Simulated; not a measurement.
CaF2:

```
CELL_PARAMETERS angstrom
3.53250 0.00000 0.00000
0.00000 4.16744 0.00000
0.00000 0.00000 5.97778
ATOMIC_POSITIONS crystal
Ca 0.00000 0.85503 0.20191
Ca 0.00000 0.14497 0.70191
F 0.50000 0.91036 0.48008
F 0.00000 0.36682 0.35101
F 0.00000 0.63318 0.85101
F 0.50000 0.08964 0.98008
```

The cell comes from a database or a generator and needn't be the stable form of this composition.

Program: an electronic-structure code. Alike in all runs: task band structure; potentials or basis built-in PAW; no spin polarisation; cell as given; k mesh 8 × 7 × 5; smearing fermi-dirac 0.05 eV.

Task: Order these runs on this cell by their pressure, lowest first.
A. level PBE; cutoff (eV) 420
B. level r2SCAN; cutoff (eV) 500
C. level LDA; cutoff (eV) 420

Result: C (-7.6 GPa), B (-3.0 GPa), A (-0.1 GPa).

Caveats: the PAW data sets come from PBE, with cores solved anew for the run's functional, which leaves a small shift of forces and pressure (some runs).

Wall time of the runs with 6 atoms in the input: PBE band structure, 26 s; LDA band structure, 37 s; r2SCAN band structure, 64 s. They ran on one thread of Intel Xeon at 2.3 GHz. This isn't a like-for-like benchmark. The hosts were shared, so the times are rough. The program was a development build.
